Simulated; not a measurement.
The cell of CoPdO₂ is invented: species swapped into a database cell of MnNiTe2 (P-3m1, No. 164), with Pd on the Mn sites, Co on the Ni sites and O on the Te sites. Its size is a rough estimate.

```
CELL_PARAMETERS angstrom
3.12995 0.00000 0.00000
-1.56498 2.71062 0.00000
0.00000 0.00000 4.48814
ATOMIC_POSITIONS crystal
Co 0.00000 0.00000 0.00000
Pd 0.00000 0.00000 0.50000
O 0.66667 0.33333 0.23241
O 0.33333 0.66667 0.76759
```

These are results of DFT PBE, scalar-relativistic, plane waves, PAW, not measurements. Cutoff 420 eV, Gaussian smearing, Γ-centred meshes. Cell and atoms relax first on a coarse mesh, the cell is then made exact in the group found at 0.06 to 0.08 Å, and last on a converged mesh; the steps can't lower the symmetry of their start. Collinear spin, starting moments Co 3.0 μB.

A guess keeps its type if space group and coordination stay and the shape of the cell changes little (axis ratios within about 15 %, angles within 6°); the volume may change.

Q: Does it keep its structure type, or change into something else?

A: It doesn't keep its type. The symmetry stays P-3m1 (No. 164). The volume per atom grows by 14.4 %, from 9.5 to 10.9 Å³. The shortest distance goes from 2.09 Å (Co–O) to 1.89 Å (Co–O). The ratio c/a of the conventional cell changes by a factor of 1.61. Counting neighbours within 15 % of an atom's shortest distance, the start has Co 8, O 6, Pd 8 and the end Co 6, O 3, Pd 12. In detail, at the end Co is surrounded by 6 O at 1.89 Å, 6 Co at 2.79 Å and 2 Pd at 3.23 Å; Pd is surrounded by 6 O at 2.76 Å, 6 Pd at 2.79 Å and 2 Co at 3.23 Å; O is surrounded by 3 Co at 1.89 Å, 3 O at 2.55 Å and 3 Pd at 2.76 Å.

```cif
data_structure
_symmetry_space_group_name_H-M 'P 1'
_symmetry_Int_Tables_number 1
_cell_length_a 2.7922
_cell_length_b 2.7922
_cell_length_c 6.4509
_cell_angle_alpha 90.000
_cell_angle_beta 90.000
_cell_angle_gamma 120.000
_cell_volume 43.55
loop_
_atom_site_label
_atom_site_type_symbol
_atom_site_fract_x
_atom_site_fract_y
_atom_site_fract_z
_atom_site_occupancy
Co1 Co 0.00000 0.00000 0.00000 1
Pd1 Pd 0.00000 0.00000 0.50000 1
O1 O 0.66667 0.33333 0.15276 1
O2 O 0.33333 0.66667 0.84724 1
```

The last run used collinear spin, a 12×12×6 mesh (in the run's order of axes) for its 4-atom cell and Gaussian smearing of 0.10 eV. No Hubbard U is applied to the 3d shell of Co. Another magnetic order may lie lower. A structure relaxed within its symmetry needn't be a true minimum. Another cell of the same search, in R-3m, lies 16 meV/atom lower, so this cell isn't the stable form at this level. A cell as deposited in COD, relaxed alike (R-3m), lies 0.35 eV/atom below the lowest cell that the search refined.

Time and hardware: 5 of the runs behind this (inputs of 4 atoms; 1 unconverged or failed) lasted 23 s to 5.1 min of wall time each (median 98 s), on one thread of Arm Neoverse V1. Launch command: `dft run input.yaml --threads 1 --pin off --max-ram 2560MiB --backend cpu --events-out ev --progress --plain --runs-dir out`. The hosts were shared, and the program was a development build.
